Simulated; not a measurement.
Crystal: Ni3Pt.

```xyz
4
Lattice="3.6246 0.0000 0.0000 0.0000 3.6246 0.0000 0.0000 0.0000 3.6246" Properties=species:S:1:pos:R:3 pbc="T T T"
Pt    0.0000    0.0000    0.0000
Ni    1.8123    1.8123    0.0000
Ni    0.0000    1.8123    1.8123
Ni    1.8123    0.0000    1.8123
```

The cell comes from a database or a generator and needn't be the stable form of this composition.

Program: an electronic-structure code. Alike in all runs: potentials or basis all-electron LAPW, scalar-relativistic; cell as given; k mesh 7 × 7 × 7; smearing fermi-dirac 0.05 eV.

Q: Order these runs on this cell by their pressure, lowest first.
A. level LDA; spin collinear, ferromagnetic start; cutoff (eV) 285; basis error allowed 0.002 eV/atom
B. level PBEsol; spin collinear, ferromagnetic start; cutoff (eV) 307; basis error allowed 0.001 eV/atom
C. level PBEsol; spin off; cutoff (eV) 285; basis error allowed 0.002 eV/atom

A: A (-12.1 GPa), C (-6.6 GPa), B (-5.0 GPa).

Not every run made on this cell is shown here.

Wall time of the runs with 4 atoms in the input: PBEsol single point (2 runs), 7.5 to 14 s each; LDA band structure, 21 s. They ran on 4 threads of various Arm Neoverse and Intel Xeon processors. The times give a sense of scale, and aren't a controlled comparison. The hosts were shared, and the program was a development build.
